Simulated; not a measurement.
# Debugging a calculation of TiPt

Someone meant to compute TiPt with PBE, plane waves and PAW and wrote this input.

```yaml
crystal:
  lattice:
    - [3.192, 0.0, 0.0]
    - [0.0, 3.192, 0.0]
    - [0.0, 0.0, 3.192]
  atoms:
    - { symbol: Ti, position: [0.5, 0.5, 0.5] }
    - { symbol: Pt, position: [0.0, 0.0, 0.0] }
basis:
  ecutwfc: 90
kpoints:
  mp_grid: { grid: [14, 14, 14] }
hamiltonian:
  xc: pbe
scf:
  occupations: { method: gaussian, width: 0.1 }
output:
  forces: true
  stress: true
  eigenvalues: true
```

From the log (HF is the Harris–Foulkes energy, dr2 the density residual in eV):

```text
Crystal: 2 atoms, lattice volume = 32.523 Å³
Basis set: ecut = 90 eV, 81 PW (Γ), exchange–correlation on 20×20×20 points (8 copies of the dense FFT grid, shifted against one another)
Bands: 19, of which v1, the nominal top of the filled ones, is band 15 counted from 1 (14 counted from 0)
Symmetry: 48 space group operations
Space group: Pm-3m (ITA 221), of the structure as read, at distance tolerance 3.2e-5 Å
k-points: 120 of 2744
Initial density: superposition of atomic densities, corrected by the library's trained network
SCF iter   1: HF=-14771.847831 eV  Δρ=8.84e-1  dr2=2.38e2
SCF iter   2: HF=-14693.665696 eV  Δρ=6.11e-1  dr2=1.23e2
SCF iter   3: HF=-14620.252254 eV  Δρ=1.11e-1  dr2=5.27e0
automatic band count: the SCF goes on with 23 bands, as 19 were too few: the levels above may hold too much charge
SCF iter   4: HF=-14618.363492 eV  Δρ=4.00e-2  dr2=7.88e-1
   ...
SCF iter   7: HF=-14617.987389 eV  Δρ=1.81e-4  dr2=1.68e-5
SCF iter   8: HF=-14617.987386 eV  Δρ=7.02e-5  dr2=2.64e-6
SCF iter   9: F=-14617.987385 eV  HF=-14617.987385 eV  Δρ=1.37e-5  dr2=9.65e-8
SCF 1 converged in 9 iterations: F = -14617.987385 eV  dr2 = 9.65e-8
SCF converged after 9 iterations
Free energy (F): -14617.987385 eV
E sigma→0 (E₀):  -14617.983587 eV
Entropy (-TS):   -0.007596 eV (-3.798 meV/atom)
Fermi energy:    25.588205 eV
--- Forces (eV/Å), atoms counted from 1 ---
  atom   1  Ti     0.00000000    -0.00000000    -0.00000000
  atom   2  Pt    -0.00000000    -0.00000000    -0.00000000
--- Stress (GPa, compression-positive) ---
       44.554033      -0.000000       0.000000
        0.000000      44.554033       0.000000
        0.000000       0.000000      44.554033
  P = ⅓ Tr σ = 44.5540 GPa (445.540 kbar)
```

Problem. The run finished without an error. What is wrong all the same?

Solution. The fault is a cutoff far under the potentials' need. The plane waves can't represent the pseudo-wavefunctions. The cure is the recommended cutoff.

The change to the input:

```diff
 basis:
-  ecutwfc: 90
+  ecutwfc: 420
```

Result of the mended run: no gap, a pressure of -2.13 GPa. The faulty run's energy lay 203 eV per atom higher.

Run times: of two timed runs behind this (PBE single point; inputs of 2 atoms), the shorter needed 0.76 s of wall time and the longer 1.9 s, on 2 threads (processor not recorded). The program was a development build.
